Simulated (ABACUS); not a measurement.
MnI2 under changes of volume

One of the cells (34.071 Å³/atom); the others are scaled copies at fixed shape and fractional positions:

```
I Mn
1.0
     4.16000    0.00000    0.00000
    -2.08000    3.60267    0.00000
     0.00000    0.00000    6.82000
I Mn
2 1
Direct
  0.66667 0.33333 0.75000
  0.33333 0.66667 0.25000
  0.00000 0.00000 0.00000
```

```yaml
Program: ABACUS 3.10.1
Functional: PBEsol
Potentials_or_basis: PseudoDojo NC SR 0.4.1 PBEsol standard
Cutoff: 1320 eV
Density_cutoff: 5279 eV
Basis: plane waves
k_mesh: 7 × 7 × 4
Occupations: fermi-dirac, width 0.05 eV
Spin: collinear spin, ferromagnetic start
Starting_moments: "[0.0, 0.0, 4.0] μB"
```

| volume (Å³/atom) | energy over the lowest point (meV/atom) | pressure (GPa) | gap on the mesh (eV) | largest force (eV/Å) |
| --- | --- | --- | --- | --- |
| 32.026 | 0.00 | -0.5 | 0.96 | 0.237 |
| 32.708 | 3.68 | -1.2 | 1.04 | 0.335 |
| 33.389 | ? | ? | ? | ? |
| 34.071 | 19.09 | -2.4 | 1.19 | 0.510 |
| 34.752 | 30.22 | -2.9 | 1.25 | 0.587 |
| 35.433 | 43.30 | -3.3 | 1.31 | 0.659 |
| 36.115 | 58.09 | -3.7 | 1.36 | 0.724 |

Task: What does the run at 33.389 Å³/atom give?

Result: Energy over the lowest point 10.14 meV/atom; pressure -1.8 GPa; gap on the mesh 1.12 eV; largest force 0.427 eV/Å.

Worked out: A Birch-Murnaghan fit of order 3 (a polynomial in V^(-2/3)) to the other rows has its minimum at 31.58 Å³/atom, just outside them, with B0 = V·E''(V) = 37 GPa and B' = 4.7 at fixed shape and positions, which overstates the stiffness. It gives 10.14 meV/atom at 33.389 Å³/atom, against the run's 10.14, and -dE/dV = -1.8 GPa, against -1.8. A parabola through the other rows of the gap, of slope 3.57 eV per unit of ln V there, gives 1.12 eV, against the run's 1.12.

Energies are extrapolated to zero smearing.

Caveats: spin-orbit coupling is left out, which moves the levels of the heavy elements; an odd mesh through Γ misses points on the zone boundary, where band edges often lie; the cell's inner coordinates are idealised or old, which leaves forces on the atoms; this functional lacks dispersion, which binds the layers, so the pressure and a relaxed spacing across them are unreliable.

Run times: 7 timed runs behind this (PBEsol equation of state; inputs of 3 atoms) took 62 s to 1.9 min of wall time each (median 70 s), on 4 MPI ranks of Intel Xeon Platinum 8488C (Sapphire Rapids). Launch command: `OMP_NUM_THREADS=1 mpirun -np 4 abacus > log`. The hosts were shared with other jobs, which can slow a run.
